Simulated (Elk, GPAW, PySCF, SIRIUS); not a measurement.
**The bulk modulus of Rh**

```
Rh
1.0
     0.00000    1.89785    1.89785
     1.89785    0.00000    1.89785
     1.89785    1.89785    0.00000
Rh
1
Direct
  0.00000 0.00000 0.00000
```

```csv
rung,level,program and potentials,cutoff (eV),k mesh,smearing,core time,chip,bulk modulus (GPa),miss,notes
GGA,PBEsol,"GPAW, PAW data sets generated for this functional",600,12 × 12 × 12,fermi-dirac 0.05,-,Arm Neoverse V2,290.5,+10.0 %,-
GGA,PBE,"SIRIUS, all-electron FP-LAPW, apw+lo standard",-,12 × 12 × 12,fermi-dirac 0.05,-,Intel Xeon Platinum 8559C Emerald Rapids,253.8,-3.9 %,-
GGA + dispersion,PBE+D3(zero damping),"SIRIUS, all-electron FP-LAPW, apw+lo standard",-,12 × 12 × 12,fermi-dirac 0.05,-,Intel Xeon Platinum 8559C Emerald Rapids,284.3,+7.7 %,-
GGA + dispersion,PBE+D3(BJ),"SIRIUS, all-electron FP-LAPW, apw+lo standard",-,12 × 12 × 12,fermi-dirac 0.05,-,Intel Xeon Platinum 8559C Emerald Rapids,283.6,+7.4 %,-
GGA + dispersion,PBE+D4,"SIRIUS, all-electron FP-LAPW, apw+lo standard",-,12 × 12 × 12,fermi-dirac 0.05,-,Intel Xeon Platinum 8559C Emerald Rapids,(a),?,-
GGA,PBEsol,"SIRIUS, PseudoDojo 0.4.1 PBEsol standard (scalar relativistic)",1202,12 × 12 × 12,fermi-dirac 0.05,-,Arm Neoverse V1,296.5,+12.3 %,-
GGA,PBEsol,"Elk, all-electron APW+lo, large basis",-,12 × 12 × 12,fermi-dirac 0.05,-,Arm Neoverse V2,(b),?,-
LDA,LDA,"Elk, all-electron APW+lo, large basis",-,12 × 12 × 12,fermi-dirac 0.05,-,Arm Neoverse N1,(c),?,-
GGA,PBEsol,"PySCF, DZVP-MOLOPT-SR/GTH-PBE (potentials made for PBE)",-,4 × 4 × 4,fermi-dirac 0.05,12 min,Arm Neoverse V1,304.0,+15.2 %,coarse mesh; atomic basis; potentials made for PBE
LDA,LDA,"PySCF, DZVP-MOLOPT-SR/GTH-PBE (potentials made for PBE)",-,4 × 4 × 4,fermi-dirac 0.05,14 min,Intel Xeon Platinum 8259CL Skylake/Cascade Lake,329.3,+24.7 %,coarse mesh; atomic basis; potentials made for PBE
```

Times are single runs on shared hosts and different chips, so they are rough; meshes, cutoffs and the tasks' sizes weigh on the time. Task: equation of state. All rows: no spin polarisation. Smearing widths are in eV. The cell comes from a database and isn't always the measured one. For a metal such meshes aren't converged. Meshes differ between rows, which moves values too. Meshes are those of the run's cell of 1 atom unless a note names another. Misses use the values as printed. Runs on faulty files, with rough fits or with known faults for this quantity aren't shown. No row holds spin-orbit coupling.

Measured: 264 GPa (pmc:11535440, doi:10.1038/s41598-024-78006-0). The runs are for a static lattice.

Task: Estimate the values left out from the other rows.

Result: (a) 289.6 GPa, miss +9.7 %; (b) 296.6 GPa, miss +12.3 %; (c) 318.9 GPa, miss +20.8 %.
